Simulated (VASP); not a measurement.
**NiH: relaxation of cell and atoms with PBE+D3(BJ)**

The system is NiH.

```
CELL_PARAMETERS angstrom
0.00000 1.86099 1.86099
1.86099 0.00000 1.86099
1.86099 1.86099 0.00000
ATOMIC_POSITIONS crystal
Ni 0.00000 0.00000 0.00000
H 0.50000 0.50000 0.50000
```

The cell comes from a database or a generator and needn't be the stable form of this composition.

```
Program                : VASP 6.6.1
Task                   : relaxation of cell and atoms
Functional             : PBE
Dispersion             : D3(BJ)
Potentials or basis    : VASP PAW PBE potentials, release 64 (Ni, H)
Cutoff                 : 600 eV
k mesh                 : 20 × 20 × 20
Occupations            : gaussian, width 0.1 eV
Spin                   : no spin polarisation
Dipole correction      : no
Further INCAR settings : ALGO = Normal; EDIFF = 1e-06; IBRION = 2; EDIFFG = -0.005; NSW = 70; ISIF = 3
```

The relaxed volume is 6.21 Å³/atom. The relaxed cell is a = 2.600 Å, b = 2.600 Å, c = 2.600 Å, α = 60.00°, β = 60.00°, γ = 60.00°. The space group after relaxing (to 0.05 Å) is Fm-3m (No. 225) and the energy gained by relaxing is 4.9 meV/atom. The ionic steps are 3. The pressure after relaxing is 0.0 GPa, the band gap on the k mesh is none (metal or under the smearing width) and the dispersion energy per atom is -0.302 eV.

Step by step:
| step | energy change (eV) | largest force (eV/Å) | pressure (GPa) | volume (Å³) |
| --- | --- | --- | --- | --- |
| 1 | 0.0000 | 0.0000 | -6.40 | 12.89 |
| 2 | -0.0099 | 0.0000 | 0.23 | 12.42 |
| 3 | -0.0099 | 0.0000 | 0.01 | 12.43 |

Final structure:
```yaml
crystal:
  lattice:
    - [0.00000, 1.83852, 1.83852]
    - [1.83852, 0.00000, 1.83852]
    - [1.83852, 1.83852, 0.00000]
  atoms:
    - { symbol: Ni, position: [0.00000, 0.00000, 0.00000] }
    - { symbol: H, position: [0.50000, 0.50000, 0.50000] }
```

Levels at points of the mesh, in eV from the Fermi level:
| k point | band 3 | band 4 | band 5 | band 6 | band 7 | band 8 | band 9 |
| --- | --- | --- | --- | --- | --- | --- | --- |
| (0.00, 0.00, 0.00) | -2.08 | -2.08 | -1.22 | -1.22 | 14.91 | 21.28 | 21.38 |
| (0.50, 0.00, 0.00) | -2.32 | -2.32 | -0.49 | -0.49 | 3.84 | 12.83 | 20.91 |
| (0.50, 0.50, 0.00) | -0.57 | -0.27 | -0.27 | 0.39 | 3.77 | 11.04 | 11.04 |

Wall time 47 s on 1 thread of AMD EPYC 9R45 (Zen 5) (shared host), peak memory 0.16 GiB.

Caveat: pairwise dispersion overbinds metals, which lowers pressure and volume. Spin polarisation is off, so any magnetic state and its effect on volume and gap are missing.
